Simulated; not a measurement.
# An elastic constant from a strain scan in BaAlGeH

Computed with DFT r2SCAN, scalar-relativistic, plane waves, PAW. Cutoff 500 eV, Γ-centred 6×6×6 k-points, Gaussian smearing of 0.05 eV. No spin polarisation. Energies are free energies at this smearing, counted from the undisturbed cell; pressure is positive in compression.

Reference structure (as given, not relaxed at this level; it stands at 0.3 GPa):

```
Ba Al Ge H
1.0
     4.34484    0.00000    0.00000
    -2.17242    3.76274    0.00000
     0.00000    0.00000    5.21606
Ba Al Ge H
1 1 1 1
Direct
  0.00000 0.00000 0.00000
  0.66667 0.33333 0.53950
  0.33333 0.66667 0.45510
  0.66667 0.33333 0.87030
```

The cell is strained by ε times the Voigt pattern (0, 1, 0, 0, 0, 0) (xx, yy, zz, yz, xz, xy; engineering shear) with fractional coordinates fixed. The cell holds 4 atoms in V0 = 85.27 Å³. The stress column is τ = (1/V0) dE/dε, got from the stress tensor σ (compression positive) at each point as −det(1 + εP) σ : P(1 + εP)⁻¹, with P the pattern as a tensor.

| ε | ΔE (meV/atom) | τ (GPa) |
| --- | --- | --- |
| -0.0200 | 4.505 | -3.192 |
| -0.0150 | 2.641 | -2.420 |
| -0.0100 | 1.279 | -1.675 |
| -0.0050 | 0.404 | -0.956 |
| 0.0000 | 0.000 | -0.263 |
| 0.0050 | 0.049 | 0.406 |
| 0.0100 | 0.534 | 1.050 |
| 0.0150 | 1.441 | 1.671 |
| 0.0175 | 2.047 | 1.973 |
| 0.0200 | ? | ? |

**Question.** Which combination of elastic constants does this scan measure, and how large is it?

**Answer.** For small ε, τ = τ0 + Kε with K = pᵀCp, which for this pattern is C22 in the Cartesian frame shown. The parabola through τ at ε = -0.0050, 0 and 0.0050 has slope K = 136 GPa at zero. The energies per cell, E = NΔE, of the wider pair ε = ±0.0150 give K = 2[E(ε₊)/ε₊ − E(ε₋)/ε₋]/[(ε₊ − ε₋)V0] = 136 GPa, in agreement. These are clamped-ion values.

**Question.** Predict the withheld row at ε = 0.0200 from the harmonic law, and compare.

**Answer.** ΔE = V0(τ0 ε + Kε²/2)/N = 2.924 meV/atom and τ = 2.46 GPa. The calculation gives 2.752 meV/atom and 2.27 GPa: the energy lies 6 % below the harmonic value, as bonds soften when stretched.

Forces appear on the atoms along this scan, and letting them relax would lower the energy and soften the response.

Run times: 10 of the runs behind this (r2SCAN single point; inputs of 4 atoms) needed 15 to 36 s of wall time each (median 28 s), on one thread of Arm Neoverse V1. Launch command: `dft run input.yaml --threads 1 --pin off --max-ram 2560MiB --backend cpu --events-out ev --progress --plain --runs-dir out`. The hosts were shared, and the program was a development build.
